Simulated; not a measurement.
# ErCuGe (P6_3mc): reference runs

Aim: a first look at ErCuGe with PBE, on the cell as given.

Program: an electronic-structure code. These are calculated values, not measurements. Logs are shortened: lines on timing, memory, paths and dates and some standing lists are left out, and cuts for length are marked.

**1. The crystal as given**

It takes space group P6_3mc (No. 186, hexagonal). The conventional cell has a = 4.211 Å, b = 4.211 Å, c = 7.090 Å, α = 90.00°, β = 90.00°, γ = 120.00°. Around Er (site symmetry 3m) lie 6 Cu at 2.85 to 3.19 Å and 6 Ge at 2.90 to 3.13 Å. Ge (site symmetry 3m) has 3 Cu at 2.48 Å as nearest neighbours. Around Cu (site symmetry 3m) lie 3 Ge at 2.48 Å and 3 Er at 2.85 Å.

The cell comes from a database or a generator and needn't be the stable form of this composition.

**2. Single point, PBE, collinear spin, ferromagnetic start**

File input.yaml:

```yaml
crystal:
  lattice:
    - [4.2111841123, 0.0, 0.0]
    - [-2.1055920562, 3.6469924213, 0.0]
    - [0.0, 0.0, 7.08986756]
  atoms:
    - { symbol: Er, position: [0.0, 0.0, 0.73765089], spin: 3.0 }
    - { symbol: Er, position: [0.0, 0.0, 0.23765089], spin: 3.0 }
    - { symbol: Ge, position: [0.3333333333, 0.6666666667, 0.46064629] }
    - { symbol: Ge, position: [0.6666666667, 0.3333333333, 0.96064629] }
    - { symbol: Cu, position: [0.6666666667, 0.3333333333, 0.52810182], spin: 0.6 }
    - { symbol: Cu, position: [0.3333333333, 0.6666666667, 0.02810182], spin: 0.6 }
hamiltonian:
  xc: pbe
  pseudopotentials: { kind: paw }
magnetization:
  spin_polarized: true
kpoints:
  mp_grid: { grid: [7, 7, 4] }
scf:
  occupations: { method: fermi_dirac, width: 0.05 }
output:
  forces: true
  stress: true
  eigenvalues: true
```

Potentials or basis: built-in PAW.

The run is started by

```sh
$ dft run input.yaml --threads 2 --pin off --max-ram 5120MiB --backend cpu --events-out ev --progress --plain --runs-dir out
```

What it wrote:

```text
Warning: RAYON_NUM_THREADS=2 ignored (pool sized by the plan → 2); use --threads N
Engine: dft, x86_64-unknown-linux-gnu
Pseudopotentials: kind: paw
Pseudopotential: Er, paw, valence charge 22, recommended cutoff 420 eV (normal), Er.paw
Pseudopotential: Ge, paw, valence charge 14, recommended cutoff 420 eV (normal), Ge.paw
Pseudopotential: Cu, paw, valence charge 19, recommended cutoff 420 eV (normal), Cu.paw
Functional definition: PBE
  parameter kappa = 0.804
  parameter beta = 0.06672455060314922
  exchange = pbe_x(kappa = kappa, mu = beta*pi^2/3)
  correlation = pbe_c(beta = beta)
Crystal: 6 atoms, lattice volume = 108.887 Å³
Basis set: ecut = 420 eV, 2081 PW (Γ), exchange–correlation on 60×60×96 points (8 copies of the dense FFT grid, shifted against one another)
Bands: 71, of which v1, the nominal top of the filled ones, is band 55 counted from 1 (54 counted from 0)
Symmetry: 12 space group operations
Space group: P63mc (ITA 186), of the structure as read, at distance tolerance 4.8e-5 Å
Magnetic group: BNS 186.203 (UNI 1433), of the structure as read, at distance tolerance 4.8e-5 Å
k-points: 24 of 196 (time reversal used)
Non-local potential: Er, projectors of the file, l = 0: 3, l = 1: 2, l = 2: 2, l = 3: 3
Non-local potential: Ge, projectors of the file, l = 0: 2, l = 1: 2, l = 2: 3, l = 3: 1
Non-local potential: Cu, projectors of the file, l = 0: 3, l = 1: 2, l = 2: 3, l = 3: 1
PAW form: soft (Blöchl's): semilocal exchange-correlation on the pseudo side does not see the compensation charge
PAW one-centre angular grid: Er, 590 points (default); XC on 64 Gauss nodes
PAW one-centre angular grid: Ge, 590 points (default); XC on 64 Gauss nodes
PAW one-centre angular grid: Cu, 590 points (default); XC on 64 Gauss nodes
Initial density: superposition of atomic densities (chi_scale 0.1, normalization cell, long waves kept (reshape's long-wave potential 0.00 eV rms))
Starting moments: Σ|m| = 7.2 μB on 4 of 6 sites
Initial wavefunctions: pseudopotential atomic-orbital guess
Functional: x = pbe(κ = 0.804, μ = 0.2195149727645171), c = pbe(β = 0.06672455060314922)
SCF iter   1: F=—  HF=-46045.946848 eV  |F-HF|=—  |Δ(HF+E_count)|=         —  Δρ=3.09e-1 (↑2.75e-1 ↓3.09e-1)  dr2=3.03e2  dr2_m=4.71e-1  M=5.609 μB ∫|m|=5.689 μB  β_m=0.30  ethr=3.10e-3  ⟨swp⟩=4.8  Hψ=13745  notcnv=0  defer=15
Mixer restart at iter 1: flushing history
preconditioner: auto → Kerker (q_TF=auto, 2.733 Å⁻¹)  [metal: Δε(μ)=0.008 eV  Ē_g=13.715 eV  σ=0.050 eV  W_gap=0.04  n_scr=36 (ndim 8)  ℏωp=33.8 eV  f_vac=0.000  D(μ)=12.43/eV (n_scr^D=148)]
spin=Collinear: Kerker preconditioning applied to the charge; magnetization (m = ρ↑ − ρ↓) channel mixes plain (no charge-response kernel on spin).
SCF iter   2: F=—  HF=-46033.330833 eV  |F-HF|=—  |Δ(HF+E_count)|=    1.26e1  Δρ=1.33e-1 (↑1.22e-1 ↓1.33e-1)  dr2=3.45e1  dr2_m=9.74e-2  M=5.453 μB ∫|m|=5.469 μB  β_m=0.25  ethr=3.10e-3  ⟨swp⟩=4.1  Hψ=11744  notcnv=0  defer=271
SCF iter   3: F=—  HF=-46018.495786 eV  |F-HF|=—  |Δ(HF+E_count)|=    1.48e1  Δρ=5.14e-2 (↑4.42e-2 ↓5.14e-2)  dr2=4.34e0  dr2_m=6.06e-2  M=5.375 μB ∫|m|=5.384 μB  β_m=0.40  ethr=3.10e-3  ⟨swp⟩=3.8  Hψ=10230  notcnv=0  defer=232
SCF iter   4: F=—  HF=-46017.177085 eV  |F-HF|=—  |Δ(HF+E_count)|=    1.32e0  Δρ=1.88e-2 (↑1.88e-2 ↓1.81e-2)  dr2=1.35e0  dr2_m=1.57e-2  M=5.281 μB ∫|m|=5.281 μB  β_m=0.61  ethr=3.10e-3  ⟨swp⟩=3.0  Hψ=7476  notcnv=0  defer=266
SCF iter   5: F=—  HF=-46017.379391 eV  |F-HF|=—  |Δ(HF+E_count)|=   2.02e-1  Δρ=2.11e-2 (↑2.11e-2 ↓2.07e-2)  dr2=1.12e0  dr2_m=3.13e-3  M=5.242 μB ∫|m|=5.242 μB  β_m=0.49  ethr=1.22e-3  ⟨swp⟩=2.3  Hψ=6961  notcnv=0  defer=270
[... 39 lines left out ...]
an SCF along what the orbitals of the run's state read of its open shells (or to have them read: on a GPU, or by another smearing), with 6 of the crystal's symmetry operations given up (27 k-points in place of 24), reached no lower state that the run goes on to. This is no proof of a minimum
k-points: 28 of 196 (time reversal used)
iter 1 solved again at ethr=4.32e-11 eV; its pass at ethr=9.09e-7 eV (dr2=4.76e-8 eV) is discarded
SCF iter   1: F=—  HF=-46018.359710 eV  |F-HF|=—  |Δ(HF+E_count)|=         —  Δρ=6.67e-6 (↑9.16e-7 ↓6.67e-6)  dr2=4.76e-8  dr2_m=9.63e-9  M=5.419 μB ∫|m|=5.434 μB  ethr=4.32e-11  ⟨swp⟩=1.0  Hψ=15743  notcnv=0
spin=Collinear: Kerker preconditioning applied to the charge; magnetization (m = ρ↑ − ρ↓) channel mixes plain (no charge-response kernel on spin).
SCF iter   2: F=—  HF=-46018.359540 eV  |F-HF|=—  |Δ(HF+E_count)|=   1.70e-4  Δρ=1.12e-4 (↑4.39e-5 ↓1.12e-4)  dr2=1.35e-5  dr2_m=2.99e-6  M=5.420 μB ∫|m|=5.435 μB  ethr=9.09e-7  ⟨swp⟩=1.9  Hψ=13022  notcnv=0
SCF iter   3: F=—  HF=-46018.359710 eV  |F-HF|=—  |Δ(HF+E_count)|=   1.70e-4  Δρ=5.79e-6 (↑9.07e-7 ↓5.79e-6)  dr2=3.87e-8  dr2_m=6.78e-9  M=5.420 μB ∫|m|=5.434 μB  ethr=9.09e-11  ⟨swp⟩=2.1  Hψ=9424  notcnv=0
SCF iter   4: F=-46018.359710 eV  HF=-46018.359710 eV  |F-HF|=6.55e-10  |Δ(HF+E_count)|=   9.10e-9  Δρ=6.06e-7 (↑2.52e-7 ↓6.06e-7)  dr2=5.46e-10  dr2_m=6.50e-11  M=5.419 μB ∫|m|=5.434 μB  ethr=7.31e-11  ⟨swp⟩=1.1  Hψ=8179  notcnv=0
an SCF along what the orbitals of the run's state read of its open shells (or to have them read: on a GPU, or by another smearing), with 6 of the crystal's symmetry operations given up (28 k-points in place of 24), reached no lower state that the run goes on to. This is no proof of a minimum
SCF converged after 24 iterations
Magnetization: 5.4194 μB (57.7097 up, 52.2903 down)
Absolute magnetization: 5.4282 μB (∫|ρ↑−ρ↓|, with the PAW one-centre terms)
Spin contamination: 0.0788 ħ² per cell (⟨S²⟩ above its minimum at these occupations)
Per-site moments (μB) at R_I (Å): [(2.652098450349888, 1.1753418513302019), (2.6520984503498872, 1.1753418513302023), (0.0037961278840220585, 1.0221414577738812), (0.0037961278840224024, 1.0221414577738812), (0.014173923926385692, 1.0221414577738812), (0.014173923926385246, 1.0221414577738812)]
Free energy (F): -46018.359710 eV
Harris-Foulkes:  -46018.359710 eV  (|F-HF|=6.15e-8)
Internal energy: -46018.289119 eV  (E = F + TS)
E sigma→0 (E₀):  -46018.324414 eV
Entropy (-TS):   -0.070591 eV (-11.765 meV/atom)
Fermi energy:    14.515615 eV
--- Per-component energies (eV) ---
  E_band       = -813.245542
  E_kinetic    = 1592.691487
  E_local      = -21571.201704  (includes V_loc(G=0)·N_el)
  E_nonlocal   = 2936.121566
  E_hartree    = 9415.808311
  E_xc         = -729.357178
  E_vxc        = -827.984568  (∫ρ·V_xc dr)
  E_paw        = -21609.267385  (= ΣΔE_a)
  E_vpaw       = -1774.462351  (= ΣTr[D̂ρ^β])
  E_aug_tail   = 0.001125  (compensation charges beyond the density's cutoff)
  E_ewald      = -16053.085341
  E_smearing   = -0.070591  (= −TS)
  E_closure    = -0.000000  (closes the sum)
  Σ components = -46018.359710   (vs F -46018.359710, Δ=0.00e0)
--- Forces (eV/Å), atoms counted from 1 ---
  atom   1  Er    -0.00000000    -0.00000000     0.04347144
  atom   2  Er     0.00000000     0.00000000     0.04347144
  atom   3  Ge    -0.00000000     0.00000000     0.14775030
  atom   4  Ge     0.00000000    -0.00000000     0.14775030
  atom   5  Cu     0.00000000    -0.00000000    -0.19122705
  atom   6  Cu     0.00000000     0.00000000    -0.19122705
  max |Σ_I F_I| component: 1.06e-5 eV/Å
--- Stress (GPa, compression-positive) ---
        4.999969       0.000000       0.000000
        0.000000       4.999969      -0.000000
        0.000000      -0.000000       4.033268
  P = ⅓ Tr σ = 4.6777 GPa (46.777 kbar)
--- Band table (eV; the first three rows and the last of 48) ---
  k-point 0 ↑: bands = ["-98.3657", "-98.3657", "-55.7760", "-55.7760", "-55.7760", "-55.7760", "-55.6373", "-55.6372", "-34.9364", "-34.9222", "-9.2878", "-9.2707", "-9.2707", "-9.2703", "-9.2703", "-9.2111", "-9.2009", "-9.2009", "-9.1907", "-9.1907", "-9.1249", "-8.8524", "-8.8524", "-8.8461", "-8.8212", "-8.8212", "4.3197", "6.0452", "9.7718", "10.5493", "10.5493", "10.8423", "10.8423", "11.0552", "11.2331", "11.2331", "11.2826", "11.2826", "11.3334", "11.3497", "11.3497", "11.3926", "11.6018", "11.6018", "11.7849", "12.1553", "12.1553", "12.1688", "12.2116", "12.2310", "12.2310", "12.2359", "12.2376", "13.8337", "13.8337", "15.1204", "16.0151", "16.0151", "16.3059", "16.3059", "16.3372", "16.8157", "17.1173", "17.1173", "17.5018", "19.4576", "19.4576", "19.9517", "19.9517", "20.4072", "21.4465"]
  k-point 1 ↑: bands = ["-98.3657", "-98.3657", "-55.7760", "-55.7760", "-55.7760", "-55.7760", "-55.6373", "-55.6373", "-34.9343", "-34.9242", "-9.2710", "-9.2710", "-9.2707", "-9.2707", "-9.2620", "-9.2141", "-9.1988", "-9.1988", "-9.1917", "-9.1917", "-9.1006", "-8.8971", "-8.8481", "-8.8481", "-8.8260", "-8.8260", "4.5100", "5.6878", "10.1567", "10.5947", "10.5947", "10.8021", "10.8021", "10.9734", "11.2551", "11.2551", "11.2825", "11.2825", "11.3616", "11.3616", "11.3757", "11.4032", "11.5451", "11.5451", "11.9210", "12.1502", "12.1618", "12.1618", "12.2114", "12.2114", "12.2361", "12.2374", "12.3101", "14.0558", "14.0558", "14.4585", "15.5047", "15.5047", "16.0685", "16.2349", "16.2349", "16.8164", "17.6817", "17.6817", "18.6000", "18.7248", "18.7248", "20.0424", "20.1082", "21.4672", "21.4672"]
  k-point 2 ↑: bands = ["-98.3657", "-98.3657", "-55.7760", "-55.7760", "-55.7760", "-55.7760", "-55.6373", "-55.6373", "-34.9293", "-34.9293", "-9.2712", "-9.2712", "-9.2712", "-9.2712", "-9.2275", "-9.2275", "-9.1947", "-9.1947", "-9.1947", "-9.1947", "-9.0113", "-9.0113", "-8.8372", "-8.8372", "-8.8372", "-8.8372", "5.0277", "5.0277", "10.6998", "10.6998", "10.7011", "10.7011", "10.7011", "10.7011", "11.2788", "11.2788", "11.2788", "11.2788", "11.4104", "11.4104", "11.4321", "11.4321", "11.4321", "11.4321", "12.0942", "12.0942", "12.1811", "12.1811", "12.1811", "12.1811", "12.2367", "12.2367", "13.0761", "13.0761", "14.6451", "14.6451", "14.6451", "14.6451", "16.5740", "16.5740", "16.8824", "16.8824", "16.8824", "16.8824", "19.0231", "19.0231", "20.0077", "20.0077", "20.0077", "20.0077", "21.3092"]
  k-point 23 ↓: bands = ["-98.3460", "-98.3460", "-55.7521", "-55.7521", "-55.7521", "-55.7521", "-55.6280", "-55.6280", "-33.7652", "-33.7652", "-9.2323", "-9.2323", "-9.2256", "-9.2256", "-9.2026", "-9.2026", "-9.1932", "-9.1932", "-9.1891", "-9.1891", "-8.1785", "-8.1785", "-8.1699", "-8.1699", "-8.1281", "-8.1281", "6.3250", "6.3250", "10.0439", "10.0439", "10.9833", "10.9833", "11.1554", "11.1554", "11.3323", "11.3323", "11.6006", "11.6006", "11.6746", "11.6746", "12.2839", "12.2839", "13.4212", "13.4212", "13.4362", "13.4362", "13.4532", "13.4532", "13.5202", "13.5202", "13.9007", "13.9007", "14.6224", "14.6224", "14.6522", "14.6522", "14.7592", "14.7592", "15.9291", "15.9291", "18.2237", "18.2237", "19.0841", "19.0841", "20.1159", "20.1160", "20.4245", "20.4245", "21.2651", "21.2651", "22.6715"]
```

It took 1.9 min on 2 threads of INTEL XEON PLATINUM 8581C at 2.30GHz (Emerald Rapids), shared host; peak memory 1.6 GiB.

What came out:

```yaml
Free_energy: -46018.3597 eV
Pressure: 4.7 GPa
Band_gap_on_the_k_mesh: none (metal or under the smearing width)
Net_moment: 5.42 μB per cell
Absolute_moment: 5.43 μB per cell
Site_moments: Er +2.65; Ge +0.00; Cu +0.01 μB
```

Caveat: the magnetic or orbital state may not be the lowest; spin-orbit coupling is left out, which moves the levels of the heavy elements; without U or exact exchange the f levels are misplaced, which can close gaps and shift moments and volumes. The state reached can hang on the start; a lower one may exist.
